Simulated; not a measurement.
**HgTe: the effect of functional**

HgTe:

```
Hg Te
1.0
     0.00000    3.24237    3.24237
     3.24237    0.00000    3.24237
     3.24237    3.24237    0.00000
Hg Te
1 1
Cartesian
  0.0000 0.0000 0.0000
  3.2424 3.2424 3.2424
```

Measurements of this composition are mostly on another form, of space group No. 216.

The cell isn't the ideal one: volume scaled by 1.06.

Alike in all runs:

| Quantity | Value |
| --- | --- |
| Program | unnamed code |
| Task | single point |
| Potentials or basis | all-electron LAPW, scalar-relativistic |
| Cutoff | 178 eV (chosen from the basis error) |
| Basis error allowed | 0.001 eV/atom |
| k mesh | 7 × 7 × 7 |
| Occupations | fermi-dirac, width 0.05 eV |
| Spin | no spin polarisation |

```tsv
functional	pressure (GPa)
LDA	-8.6
PBEsol	-7.4
r2SCAN	?
```

Problem. What does the run with functional r2SCAN give?

Solution. Pressure -6.1 GPa.

Wall time of the runs with 2 atoms in the input: LDA single point, 5 s; PBEsol single point, 5.1 s; r2SCAN single point, 9.5 s. They ran on one thread of AMD EPYC 7R43 (Zen 3). Each time covers all that its run computed. The hosts were shared with other jobs. The program was a development build.
